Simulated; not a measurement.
Field gradients at the nuclei in ZnH₂S₂O₈

The cell is a computed structure from the Materials Project (it need not be an observed phase), taken as it stands.

Space group P2_1/c (No. 14); a = 4.9761, b = 8.3772, c = 8.3146 Å, β = 117.13°.

```
site  Wyckoff  site symmetry       x       y       z
  Zn       2a             -1  0.0000  0.5000  0.5000
   H       4e              1  0.5565  0.9794  0.3432
   S       4e              1  0.3387  0.6765  0.2797
 O11       4e              1  0.0840  0.6230  0.3084
 O13       4e              1  0.6970  0.1546  0.7788
 O17       4e              1  0.6332  0.8496  0.9373
 O21       4e              1  0.6697  0.4164  0.8860
```

One atom of each set is listed.

Computed with an electronic-structure code: DFT, r2SCAN, plane waves and PAW, scalar-relativistic, 500 eV cutoff, Γ-centred 6×3×4 k-points, Fermi–Dirac smearing 0.02 eV.

Conventions: |V_zz| ≥ |V_yy| ≥ |V_xx|, η = (V_xx − V_yy)/V_zz, C_Q = eQV_zz/h.

⁶⁷Zn: I = 5/2, Q = 122.0 mb; 2H: I = 1, Q = 2.858 mb; 33S: I = 3/2, Q = -69.40 mb; O-17: I = 5/2, Q = -25.58 mb. Quadrupole moments are those of Pyykkö's year-2017 table.

```json
{"site": "Zn", "atoms": "2", "first shell": "6 O at 2.08–2.19 Å", "V_zz (10²¹ V/m²)": "3.22", "η": "0.11", "C_Q (MHz)": "9.50"}
{"site": "H", "atoms": "4", "first shell": "1 O at 1.01 Å; also 1 O at 1.65 Å", "V_zz (10²¹ V/m²)": "2.56", "η": "0.19", "C_Q (MHz)": "0.177"}
{"site": "S", "atoms": "4", "first shell": "4 O at 1.46–1.57 Å", "V_zz (10²¹ V/m²)": "3.50", "η": "0.23", "C_Q (MHz)": "-5.87"}
{"site": "O11", "atoms": "4", "first shell": "1 S at 1.46 Å, 1 Zn at 2.09 Å, angle 140°", "V_zz (10²¹ V/m²)": "14.50", "η": "0.10", "C_Q (MHz)": "-8.97"}
{"site": "O13", "atoms": "4", "first shell": "1 S at 1.48 Å, 1 Zn at 2.19 Å; also 1 H at 1.65 Å", "V_zz (10²¹ V/m²)": "14.77", "η": "0.33", "C_Q (MHz)": "-9.14"}
{"site": "O17", "atoms": "4", "first shell": "1 S at 1.47 Å, 1 Zn at 2.08 Å, angle 136°", "V_zz (10²¹ V/m²)": "14.56", "η": "0.27", "C_Q (MHz)": "-9.00"}
{"site": "O21", "atoms": "4", "first shell": "1 H at 1.01 Å, 1 S at 1.57 Å, angle 109°", "V_zz (10²¹ V/m²)": "15.48", "η": "0.93", "C_Q (MHz)": "-9.58"}
```

At O11, O13 and O17 V_zz points along the shorter of its two bonds, to S (within 5°) in each case. At H V_zz points along its bond to O (within 3°).

At this cell the principal stresses reach 5 GPa in size with r2SCAN, which can matter for small gradients. The largest force is 0.5 eV/Å, so the atoms aren't at the calculated equilibrium and relaxing them would move these values. With these PAW files V_zz is typically within 2 to 3 % of all-electron values, but misses above 10 % occur on Zn.

Timing: the run behind this (26 atoms in its input) took 2.5 min of wall time on one thread of Arm Neoverse V2. The command was `dft run input.yaml --threads 1 --pin off --max-ram 2560MiB --backend cpu --events-out ev --progress --plain --runs-dir out`. The host was shared, so the time is rough. The program was a development build.
